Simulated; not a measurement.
**YC2: the effect of Hubbard term**

Crystal: YC2.

```
CELL_PARAMETERS angstrom
-1.83855 1.83855 3.09410
1.83855 -1.83855 3.09410
1.83855 1.83855 -3.09410
ATOMIC_POSITIONS crystal
Y 0.00000 0.00000 0.00000
C 0.60490 0.60490 0.00000
C 0.39510 0.39510 0.00000
```

Alike in all runs:

- Program: an electronic-structure code
- Task: projected density of states
- Functional: PBEsol
- Potentials or basis: built-in PAW
- Cutoff: 420 eV (not typed: the program's choice for these potentials)
- k mesh: 10 × 10 × 10
- Occupations: fermi-dirac, width 0.05 eV
- Spin: no spin polarisation
- Hubbard projectors: ortho-atomic (the default)
- Double counting: fll (the default)

Problem. One run gave: pressure 1.0 GPa; largest force 0.40 eV/Å. Which Hubbard term did it use?
A. Y d U = 4 eV
B. Y d U = 2 eV
C. Y d U = 6 eV
D. Y d U = 5 eV
E. Y d U = 1 eV

Solution. A.

| Hubbard term | pressure (GPa) | largest force (eV/Å) |
| --- | --- | --- |
| none | -3.6 | 0.15 |
| Y d U = 1 eV | -2.5 | 0.21 |
| Y d U = 2 eV | -1.4 | 0.28 |
| Y d U = 3 eV | -0.2 | 0.36 |
| Y d U = 4 eV | 1.0 | 0.40 |
| Y d U = 5 eV | 2.2 | 0.43 |
| Y d U = 6 eV | 3.5 | 0.45 |
| Y d U = 8 eV | 6.2 | 0.52 |

Caveats: the PAW data sets come from PBE, with cores solved anew for the run's functional, which leaves a small shift of forces and pressure; U without spin polarisation on a metal has little footing (some runs); the U is typed as a test and isn't derived for this compound (some runs).

Cost: 8 timed runs behind this (inputs of 3 atoms) took 5.3 to 6.8 s of wall time each (median 6.7 s), on 2 threads of Arm Neoverse V2. Launch command: `dft run input.yaml --threads 2 --pin off --max-ram 5632MiB --backend cpu --events-out ev --progress --plain --runs-dir out`. The hosts were shared, and the program was a development build.
